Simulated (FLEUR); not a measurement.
# Nb (Im-3m) in FLEUR: a series of runs

One crystal, Nb, is run at these levels: PBEsol; tasks: band structure, equation of state.

Everything below comes from runs of FLEUR MaX-R8.1 (later development tree). Logs are shortened: lines on timing, memory, paths and dates and some standing lists are left out, and cuts for length are marked.

**Measured values to compare with.**

From “Pressure effects on the electronic structure and superconductivity of (TaNb)0.67(HfZrTi)0.33 high entropy alloy”, 2019, arxiv:1910.08312, for a bulk crystal of Nb: bulk modulus 169 GPa.

The runs below are set against these values where they give the same quantity.

### Step 1. The structure

It takes space group Im-3m (No. 229, cubic). The conventional cell has a = 3.328 Å, b = 3.328 Å, c = 3.328 Å, α = 90.00°, β = 90.00°, γ = 90.00°. Around Nb (site symmetry m-3m) lie 8 Nb at 2.88 Å.

### Step 2. Band structure, PBEsol

inp.xml

```xml
<?xml version="1.0" encoding="UTF-8" standalone="no"?>
<fleurInput fleurInputVersion="0.39">
   <comment>
      Nb                                                                                                  
   </comment>
   <calculationSetup>
      <cutoffs Kmax="4.1" Gmax="12.7" GmaxXC="12.7" numbands="0"/>
      <scfLoop itmax="60" minDistance="0.00001" maxIterBroyd="15" imix="Anderson" alpha="0.05" precondParam="0.0" spinf="2.0" sdNocoIR="T"/>
      <coreElectrons ctail="T" frcor="F" kcrel="0" coretail_lmax="0"/>
      <xcFunctional name="PBEs" relativisticCorrections="F"/>
      <magnetism jspins="1"/>
      <soc l_soc="F" theta="0.0" phi="0.0" spav="F"/>
      <expertModes spex="0" secvar="F"/>
      <geometryOptimization l_f="F" forcealpha="1.0" forcemix="BFGS" epsdisp="0.00001" epsforce="0.00001"/>
      <ldaU l_linMix="F" mixParam="0.05" spinf="1.0"/>
   </calculationSetup>
   <cell>
      <bzIntegration valenceElectrons="13.0" mode="hist" fermiSmearingEnergy="0.00183747">
         <kPointListSelection listName="default-1"/>
         <!-- k-points included here -->
         <xi:include xmlns:xi="http://www.w3.org/2001/XInclude" href="kpts.xml"> </xi:include>
      </bzIntegration>
      <!-- symmetry operations included here -->
      <xi:include xmlns:xi="http://www.w3.org/2001/XInclude" href="sym.xml"> </xi:include>
      <bulkLattice scale="1.0">
         <bravaisMatrix>
            <row-1>   -3.1444097850281700     3.1444097850281700     3.1444097850281700</row-1>
            <row-2>    3.1444097850281700    -3.1444097850281700     3.1444097850281700</row-2>
            <row-3>    3.1444097850281700     3.1444097850281700    -3.1444097850281700</row-3>
         </bravaisMatrix>
      </bulkLattice>
   </cell>
   <atomSpecies>
      <species name="Niobium (Nb)" element="Nb" atomicNumber="41">
         <mtSphere radius="2.52" gridPoints="833" logIncrement="0.015"/>
         <atomicCutoffs lmax="10" lnonsphr="8"/>
         <electronConfig flipSpins="F">
            <coreConfig>(1s1/2) (2s1/2) (2p1/2) (2p3/2) (3s1/2) (3p1/2) (3p3/2) (3d3/2) (3d5/2)</coreConfig>
            <valenceConfig>(4s1/2) (4p1/2) (4p3/2) (5s1/2) (4d3/2) (4d5/2)</valenceConfig>
            <stateOccupation state="(5s1/2)" spinUp="0.500000" spinDown="0.500000"/>
            <stateOccupation state="(4d3/2)" spinUp="0.800000" spinDown="0.800000"/>
            <stateOccupation state="(4d5/2)" spinUp="1.200000" spinDown="1.200000"/>
         </electronConfig>
         <energyParameters s="5" p="5" d="4" f="4"/>
         <lo type="SCLO" l="0" n="4" eDeriv="0"/>
         <lo type="SCLO" l="1" n="4" eDeriv="0"/>
         <lo type="SCLO" l="1" n="4" eDeriv="1"/>
         <lo type="SCLO" l="2" n="4" eDeriv="2"/>
         <lo type="SCLO" l="3" n="4" eDeriv="2"/>
      </species>
   </atomSpecies>
   <atomGroups>
      <atomGroup species="Niobium (Nb)">
         <relPos label="                   1">.0000000000 .0000000000 .0000000000</relPos>
         <force calculate="T" relaxXYZ="TTT"/>
      </atomGroup>
   </atomGroups>
   <output dos="F" band="F" slice="F">
      <checks vchk="F" cdinf="F"/>
      <bandDOS minEnergy="-.5*Htr" maxEnergy="0.5*Htr" sigma="0.015" storeEVData="T"/>
      <vacuumDOS vacdos="F" integ="F" star="F" nstars="0" locx1="0.0" locy1="0.0" locx2="0.0" locy2="0.0" nstm="0" tworkf="0.0"/>
      <unfoldingBand unfoldBand="F" supercellX="1" supercellY="1" supercellZ="1"/>
      <plotting iplot="0" polar="F">
         <plot TwoD="T" vec1="  1.0  0.0  0.0" vec2="  0.0  1.0  0.0" vec3="  0.0  0.0  1.0" zero="  0.0  0.0  0.0" file="plot"/>
      </plotting>
      <chargeDensitySlicing numkpt="0" minEigenval="0.0" maxEigenval="0.0" nnne="0" pallst="F"/>
      <specialOutput eonly="F"/>
      <moessbauerParams electricFieldGradient="T" isomerShift="T" coreHyperfine="T" valenceHyperfine="T"/>
      <magneticCircularDichroism mcd="F" energyLo="-10.0" energyUp="0.0"/>
   </output>
  <!-- We include the file relax.xml here to enable relaxations (see documentation) -->
  <xi:include xmlns:xi="http://www.w3.org/2001/XInclude" href="relax.xml"> <xi:fallback/> </xi:include>
</fleurInput>
```

crystal.txt

```
Nb
&input cartesian=F /
-1.6639500000  1.6639500000  1.6639500000
1.6639500000  -1.6639500000  1.6639500000
1.6639500000  1.6639500000  -1.6639500000
1.8897261246
1.0 1.0 1.0

1
41 0.0000000000  0.0000000000  0.0000000000

&kpt div1=11 div2=11 div3=11 gamma=T /
```

inp.xml (bands)

```
<?xml version="1.0" encoding="UTF-8" standalone="no"?>
<fleurInput fleurInputVersion="0.39">
   <comment>
      Nb                                                                                                  
   </comment>
   <calculationSetup>
      <cutoffs Kmax="4.1" Gmax="12.7" GmaxXC="12.7" numbands="0"/>
      <scfLoop itmax="60" minDistance="0.00001" maxIterBroyd="15" imix="Anderson" alpha="0.05" precondParam="0.0" spinf="2.0" sdNocoIR="T"/>
      <coreElectrons ctail="T" frcor="F" kcrel="0" coretail_lmax="0"/>
      <xcFunctional name="PBEs" relativisticCorrections="F"/>
      <magnetism jspins="1"/>
      <soc l_soc="F" theta="0.0" phi="0.0" spav="F"/>
      <expertModes spex="0" secvar="F"/>
      <geometryOptimization l_f="F" forcealpha="1.0" forcemix="BFGS" epsdisp="0.00001" epsforce="0.00001"/>
      <ldaU l_linMix="F" mixParam="0.05" spinf="1.0"/>
   </calculationSetup>
   <cell>
      <bzIntegration valenceElectrons="13.0" mode="hist" fermiSmearingEnergy="0.00183747">
         <kPointListSelection listName="path-1"/>
         <!-- k-points included here -->
         <xi:include xmlns:xi="http://www.w3.org/2001/XInclude" href="kpts.xml"> </xi:include>
      </bzIntegration>
      <!-- symmetry operations included here -->
      <xi:include xmlns:xi="http://www.w3.org/2001/XInclude" href="sym.xml"> </xi:include>
      <bulkLattice scale="1.0">
         <bravaisMatrix>
            <row-1>   -3.1444097850281700     3.1444097850281700     3.1444097850281700</row-1>
            <row-2>    3.1444097850281700    -3.1444097850281700     3.1444097850281700</row-2>
            <row-3>    3.1444097850281700     3.1444097850281700    -3.1444097850281700</row-3>
         </bravaisMatrix>
      </bulkLattice>
   </cell>
   <atomSpecies>
      <species name="Niobium (Nb)" element="Nb" atomicNumber="41">
         <mtSphere radius="2.52" gridPoints="833" logIncrement="0.015"/>
         <atomicCutoffs lmax="10" lnonsphr="8"/>
         <electronConfig flipSpins="F">
            <coreConfig>(1s1/2) (2s1/2) (2p1/2) (2p3/2) (3s1/2) (3p1/2) (3p3/2) (3d3/2) (3d5/2)</coreConfig>
            <valenceConfig>(4s1/2) (4p1/2) (4p3/2) (5s1/2) (4d3/2) (4d5/2)</valenceConfig>
            <stateOccupation state="(5s1/2)" spinUp="0.500000" spinDown="0.500000"/>
            <stateOccupation state="(4d3/2)" spinUp="0.800000" spinDown="0.800000"/>
            <stateOccupation state="(4d5/2)" spinUp="1.200000" spinDown="1.200000"/>
         </electronConfig>
         <energyParameters s="5" p="5" d="4" f="4"/>
         <lo type="SCLO" l="0" n="4" eDeriv="0"/>
         <lo type="SCLO" l="1" n="4" eDeriv="0"/>
         <lo type="SCLO" l="1" n="4" eDeriv="1"/>
         <lo type="SCLO" l="2" n="4" eDeriv="2"/>
         <lo type="SCLO" l="3" n="4" eDeriv="2"/>
      </species>
   </atomSpecies>
   <atomGroups>
      <atomGroup species="Niobium (Nb)">
         <relPos label="                   1">.0000000000 .0000000000 .0000000000</relPos>
         <force calculate="T" relaxXYZ="TTT"/>
      </atomGroup>
   </atomGroups>
   <output dos="F" band="T" slice="F">
      <checks vchk="F" cdinf="F"/>
      <bandDOS minEnergy="-.5*Htr" maxEnergy="0.5*Htr" sigma="0.015" storeEVData="T"/>
      <vacuumDOS vacdos="F" integ="F" star="F" nstars="0" locx1="0.0" locy1="0.0" locx2="0.0" locy2="0.0" nstm="0" tworkf="0.0"/>
      <unfoldingBand unfoldBand="F" supercellX="1" supercellY="1" supercellZ="1"/>
      <plotting iplot="0" polar="F">
         <plot TwoD="T" vec1="  1.0  0.0  0.0" vec2="  0.0  1.0  0.0" vec3="  0.0  0.0  1.0" zero="  0.0  0.0  0.0" file="plot"/>
      </plotting>
      <chargeDensitySlicing numkpt="0" minEigenval="0.0" maxEigenval="0.0" nnne="0" pallst="F"/>
      <specialOutput eonly="F"/>
      <moessbauerParams electricFieldGradient="T" isomerShift="T" coreHyperfine="T" valenceHyperfine="T"/>
      <magneticCircularDichroism mcd="F" energyLo="-10.0" energyUp="0.0"/>
   </output>
  <!-- We include the file relax.xml here to enable relaxations (see documentation) -->
  <xi:include xmlns:xi="http://www.w3.org/2001/XInclude" href="relax.xml"> <xi:fallback/> </xi:include>
</fleurInput>
```

Potentials or basis: all-electron, FLAPW.

On the command line:

```
> inpgen -f crystal.txt -profile fastHighL
> # inp.xml edited to the form shown
> fleur_MPI
> fleur_MPI   # second run, on inp.xml (bands)
```

The log of the run:

```text
Welcome to FLEUR        (www.flapw.de)
      MaX-Release 8.1          (www.max-centre.eu)

 ========== k-point set info ==========
 Selected k-point list: default-1
 k-point list type: mesh
 11 x 11 x 11
 Number of k points: 56

 ------------Calculation Setup---------------------------
 Number of MPI-tasks      :            1
 Number of PE/node        :            1
 Number of OMP-threads    :            1
 Most efficient MPI parallelization for:
           1           2           4           7           8          14          28          56
 Additional eigenvalue parallelization possible
 Number of basis functions:          185
 Approximate size of matrices (H+S) per k-point:         0.001 GB
 --------------------------------------------------------
 Iteration:     1   Distance:      12.29133251 me/bohr^3
 Iteration:     2   Distance:      11.26266589 me/bohr^3
 Iteration:     3   Distance:       4.46873332 me/bohr^3
 Iteration:     4   Distance:       2.82604366 me/bohr^3
 Iteration:     5   Distance:       1.06426245 me/bohr^3
 Iteration:     6   Distance:       0.54154570 me/bohr^3
 Iteration:     7   Distance:       0.09055813 me/bohr^3
 Iteration:     8   Distance:       0.00616973 me/bohr^3
 Iteration:     9   Distance:       0.00614064 me/bohr^3
 Iteration:    10   Distance:       0.00050056 me/bohr^3
 Iteration:    11   Distance:       0.00046603 me/bohr^3
 Iteration:    12   Distance:       0.00001726 me/bohr^3
 Iteration:    13   Distance:       0.00000272 me/bohr^3

 ********************************************************************
 Run finished successfully
 Stop message:
   all done
 ********************************************************************
```

output (bands):

```text
Welcome to FLEUR        (www.flapw.de)
      MaX-Release 8.1          (www.max-centre.eu)

 ========== k-point set info ==========
 Selected k-point list: path-1
 k-point list type: path
 Number of k points: 60

 ------------Calculation Setup---------------------------
 Number of MPI-tasks      :            1
 Number of PE/node        :            1
 Number of OMP-threads    :            1
 Most efficient MPI parallelization for:
           1           2           3           4           5           6          10          12          15          20          30          60
 Additional eigenvalue parallelization possible
 Number of basis functions:          187
 Approximate size of matrices (H+S) per k-point:         0.001 GB
 --------------------------------------------------------
 Fermi energy correction for metals:
 Fermi energy in bands.* files may not be consistent with last density.
 Please correct it manually (e.g. in band.gnu file).

 Note: Band structure data (together with different weights) is also stored in the banddos.hdf file.
       A convenient way of extracting and plotting the data from that file is by making use of the

 ********************************************************************
 Run finished successfully
 Stop message:
   Charge density postprocessing done.
 ********************************************************************
```

out.xml (last iteration):

```text
<iteration numberForCurrentRun="   13" overallNumber="   13">
         <energyParameters units="Htr">
            <atomicEP atomType="1" spin="1" branch="5s" branchLowest="-1.48" branchHighest="2.37" value="0.3387620010"/>
            <atomicEP atomType="1" spin="1" branch="5p" branchLowest="-0.55" branchHighest="3.02" value="0.4519665491"/>
            <atomicEP atomType="1" spin="1" branch="4d" branchLowest="-6.59" branchHighest="0.89" value="0.4543295429"/>
            <atomicEP atomType="1" spin="1" branch="4f" branchLowest="-9.99" branchHighest="2.35" value="0.7121287049"/>
            <loAtomicEP atomType="1" spin="1" branch="4s" branchLowest="-15.48" branchHighest="-1.48" value="-1.5151941145"/>
            <loAtomicEP atomType="1" spin="1" branch="4p" branchLowest="-12.10" branchHighest="-0.55" value="-0.6401025589"/>
            <loAtomicEP atomType="1" spin="1" branch="4p" branchLowest="-12.10" branchHighest="-0.55" value="-0.6401025589"/>
            <loAtomicEP atomType="1" spin="1" branch="4d" branchLowest="-6.59" branchHighest="0.89" value="0.4531525474"/>
            <loAtomicEP atomType="1" spin="1" branch="4f" branchLowest="-9.99" branchHighest="2.35" value="0.7121304779"/>
         </energyParameters>
         <eigenvalues>
            <eigenvaluesAt spin="1" ikpt="1" k_x="0.00000000" k_y="0.00000000" k_z="0.00000000">
                      -1.5231257375       -0.6180838805       -0.6180838805       -0.6180838805        0.2550988083
                       0.4852424940        0.4852424940        0.4852424940        0.5893849521        0.5893849521
                       0.9885525667
            </eigenvaluesAt>
            <eigenvaluesAt spin="1" ikpt="2" k_x="0.00000000" k_y="0.00000000" k_z="0.09090909">
                      -1.5224784571       -0.6220736300       -0.6193038023       -0.6181148220        0.2671612517
                       0.4779410136        0.4832080024        0.4968893306        0.5791087657        0.5895013286
                       0.9978699337
            </eigenvaluesAt>
            <eigenvaluesAt spin="1" ikpt="3" k_x="0.00000000" k_y="0.00000000" k_z="0.18181818">
[... 24 lines left out ...]
            <state n="2" l="1" j="1.5" energy="-84.4975895828" weight="2.0000000000"/>
            <state n="3" l="0" j="0.5" energy="-15.4799485346" weight="1.0000000000"/>
            <state n="3" l="1" j="0.5" energy="-12.4951097381" weight="1.0000000000"/>
            <state n="3" l="1" j="1.5" energy="-11.9252242899" weight="2.0000000000"/>
            <state n="3" l="2" j="1.5" energy="-6.6506153154" weight="2.0000000000"/>
            <state n="3" l="2" j="2.5" energy="-6.5444659133" weight="3.0000000000"/>
         </coreStates>
         <allElectronCharges>
            <spinDependentCharge spin="1" total="41.0000000" interstitial="1.9378416" mtSpheres="39.0621583"/>
            <totalCharge value="40.9999999974"/>
         </allElectronCharges>
         <moessbauerParams unitsHFF="kG" unitsIS="e/bohr^3" unitsEFG="Htr/bohr^2">
            <coreIsomerShift atomType="1" isTotal="82986.90540">
               <shell n="1" l="0" isomerShift="73426.91695"/>
               <shell n="2" l="0" isomerShift="8004.68327"/>
               <shell n="2" l="1" isomerShift="122.87077"/>
               <shell n="3" l="0" isomerShift="1409.69490"/>
               <shell n="3" l="1" isomerShift="22.73951"/>
               <shell n="3" l="2" isomerShift="0.00000"/>
            </coreIsomerShift>
            <isomerShift atomType="1" nucleusRadius="0.0001070" averageDensity="83232.62682"/>
            <electricFieldGradient atomType="1" VXX="0.00000" VYY="0.00000" VZZ="0.00000" asymParam="0.00000">
            </electricFieldGradient>
         </moessbauerParams>
         <totalEnergy                                    value="    -3818.3844831094" units="Htr">
            <sumOfEigenvalues                            value="    -2259.8771901238">
               <coreElectrons value="-2255.0569522092"/>
               <valenceElectrons value="-4.8202379146"/>
            </sumOfEigenvalues>
            <densityCoulombPotentialIntegral value="-6058.1393641710"/>
            <densityEffectivePotentialIntegral value="-6211.7693090270"/>
            <chargeDenXCDenIntegral value="-116.9602624933"/>
            <FockExchangeEnergyValence value="0.0000000000"/>
            <FockExchangeEnergyCore value="0.0000000000"/>
            <atomTypeDependentContributions atomType="1">
               <electronNucleiInteractionDifferentMTs value="4600.0187803663"/>
               <MadelungTerm value="-24.2278770675"/>
            </atomTypeDependentContributions>
            <tkbTimesEntropy value="0.0005373762"/>
            <freeEnergy value="-3818.3850204856"/>
            <extrapolationTo0K value="-3818.3847517975"/>
         </totalEnergy>
         <densityConvergence units="me/bohr^3">
            <chargeDensity spin="1" distance="0.0000027191"/>
         </densityConvergence>
      </iteration>
```

Run time: 12 s. Hardware: 1 thread of Arm Neoverse V1, shared host; peak memory 0.06 GiB.

What came out:

```
Free energy                                           : -103903.5496 eV
Band gap along the path                               : none (metal or under the smearing width)
Valence electrons inside the program's atomic spheres : Nb 11.06 (radii Nb 2.52 bohr)
```

Levels at the corners of the path, in eV from the Fermi level:
```tsv
point	band 4	band 5	band 6	band 7	band 8	band 9
Γ	-29.62	-5.86	0.40	0.40	0.40	3.24
H	-30.49	-3.57	-3.57	5.52	5.52	5.52
N	-29.63	-3.60	-1.56	2.22	3.26	3.92
Γ	-29.62	-5.86	0.40	0.40	0.40	3.24
P	-30.27	-1.04	-1.04	-1.04	4.05	4.05
H	-30.49	-3.57	-3.57	5.52	5.52	5.52
P	-30.27	-1.04	-1.04	-1.04	4.05	4.05
N	-29.63	-3.60	-1.56	2.22	3.26	3.92
```

Core levels (eV from the Fermi level):
```tsv
atom	levels
1 Nb	1s1/2 -18783.6, 2s1/2 -2623.6, 2p1/2 -2407.8, 2p3/2 -2312.1, 3s1/2 -434.0, 3p1/2 -352.8, 3p3/2 -337.3, 3d3/2 -193.8, 3d5/2 -190.9
```

### Step 3. Equation of state, PBEsol, 17.32 Å³/atom (volume scaled by 0.94)

Edit inp.xml of step 2 so:

```diff
@@ -24,3 +24,3 @@
       <xi:include xmlns:xi="http://www.w3.org/2001/XInclude" href="sym.xml"> </xi:include>
-      <bulkLattice scale="1.0">
+      <bulkLattice scale="0.9795861087">
          <bravaisMatrix>
@@ -34,3 +34,3 @@
       <species name="Niobium (Nb)" element="Nb" atomicNumber="41">
-         <mtSphere radius="2.52" gridPoints="833" logIncrement="0.015"/>
+         <mtSphere radius="2.47" gridPoints="833" logIncrement="0.015"/>
          <atomicCutoffs lmax="10" lnonsphr="8"/>
```

Potentials or basis: all-electron, FLAPW.

On the command line:

```
> inpgen -f crystal.txt -profile fastHighL
> # inp.xml edited to the form shown
> fleur_MPI
```

Run time: 10 s. Hardware: 1 thread of Arm Neoverse V1, shared host; peak memory 0.09 GiB.

It converged, with:

```yaml
Free_energy: -103903.5679 eV
Band_gap_on_the_k_mesh: none (metal or under the smearing width)
Valence_electrons_inside_the_program's_atomic_spheres: Nb 11.02 (radii Nb 2.47 bohr)
```

### Step 4. Equation of state, PBEsol, 17.69 Å³/atom (volume scaled by 0.96)

Edit inp.xml of step 3 so:

```diff
@@ -24,3 +24,3 @@
       <xi:include xmlns:xi="http://www.w3.org/2001/XInclude" href="sym.xml"> </xi:include>
-      <bulkLattice scale="0.9795861087">
+      <bulkLattice scale="0.9864848297">
          <bravaisMatrix>
```

On the command line:

```
> inpgen -f crystal.txt -profile fastHighL
> # inp.xml edited to the form shown
> fleur_MPI
```

Run time: 10 s. Hardware: 1 thread of Arm Neoverse V1, shared host; peak memory 0.09 GiB.

The run converged. Its results:

```
Free energy                                           : -103903.5700 eV
Band gap on the k mesh                                : none (metal or under the smearing width)
Valence electrons inside the program's atomic spheres : Nb 10.98 (radii Nb 2.47 bohr)
```

### Step 5. Equation of state, PBEsol, 18.43 Å³/atom

Edit inp.xml of step 4 so:

```diff
@@ -24,3 +24,3 @@
       <xi:include xmlns:xi="http://www.w3.org/2001/XInclude" href="sym.xml"> </xi:include>
-      <bulkLattice scale="0.9864848297">
+      <bulkLattice scale="1.0000000000">
          <bravaisMatrix>
```

On the command line:

```
> inpgen -f crystal.txt -profile fastHighL
> # inp.xml edited to the form shown
> fleur_MPI
```

It took 11 s on 1 thread of Arm Neoverse V1, shared host; peak memory 0.09 GiB.

It converged, with:

```
Free energy                                           : -103903.5493 eV
Band gap on the k mesh                                : none (metal or under the smearing width)
Valence electrons inside the program's atomic spheres : Nb 10.91 (radii Nb 2.47 bohr)
```

(Part 1 of 2 ends here.)
